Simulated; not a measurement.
**H₂O on several surfaces: where does it stick?**

Plane-wave DFT, PBE+D3(BJ), scalar-relativistic PAW potentials, cutoff 420 eV, no spin-orbit coupling; no spin polarisation. One H₂O on the relaxed slab of each surface, relaxed from 2 to 3 starts; the lowest end is kept. E_ads counts from the clean slab and the free molecule, negative is bound, no zero-point or thermal terms.

| surface | area per molecule (Å²) | slab thickness (Å) |
| --- | --- | --- |
| Si (Fd-3m)(111), top plane Si | 51 | 7.0 |
| HfO₂ (P2_1/c)(001), top plane O | 27 | 9.7 |
| Ti (Fm-3m)(111), top plane Ti | 28 | 4.7 |
| CoSi₂ (Fm-3m)(111), top plane Si | 49 | 4.6 |
| InSe (R3m)(001), top plane Se | 56 | 5.4 |

Q: Order the surfaces by binding, and say what becomes of the molecule.

A:
| surface | E_ads (eV) | ends as | lowest atom over the slab (Å) |
| --- | --- | --- | --- |
| HfO₂ (P2_1/c)(001), top plane O | -3.55 | H + HO | 0.52 |
| Ti (Fm-3m)(111), top plane Ti | -1.01 | one piece | 2.14 |
| Si (Fd-3m)(111), top plane Si | -0.87 | one piece | 1.33 |
| CoSi₂ (Fm-3m)(111), top plane Si | -0.32 | one piece | 2.05 |
| InSe (R3m)(001), top plane Se | -0.17 | one piece | 2.40 |

Q: What does that mean for selective growth or etching at 400 K?

A: Where it stays in one piece the residence time is τ = 10⁻¹³ s × exp(−E_ads/k_BT): Ti (Fm-3m)(111), top plane Ti 10^0 s, Si (Fd-3m)(111), top plane Si 10^-2 s, CoSi₂ (Fm-3m)(111), top plane Si 10^-9 s, InSe (R3m)(001), top plane Se 10^-11 s. Where it came apart without a barrier in the relaxation, the energy is that of a reaction, and the way back is recombination. The spread of 3.38 eV between the strongest and the weakest surface is 98 k_BT, which favours HfO₂ (P2_1/c)(001), top plane O. Selectivity in a process also hangs on barriers, coverage, defects and the groups that really cover the surface; few starts were tried, so lower ends can exist.

Spin-orbit coupling, left out, matters for the members with heavy elements. Spin was left out for CoSi₂ (Fm-3m)(111), top plane Si, where a magnetic state may lie lower. The ideal cut has dangling bonds and almost no gap in Si (Fd-3m)(111), top plane Si, HfO₂ (P2_1/c)(001), top plane O; real faces reconstruct or are closed and bind more weakly. Slabs are thin, meshes coarse (errors of a tenth or two of an eV), and their faces ideal or simply closed, not reconstructed as in a reactor.

Cost: about 500 core-minutes for the runs cited, on Arm Neoverse V1, Intel Xeon Platinum 8375C (Ice Lake), Intel Xeon Platinum 8488C (Sapphire Rapids) and other processors (shared hosts).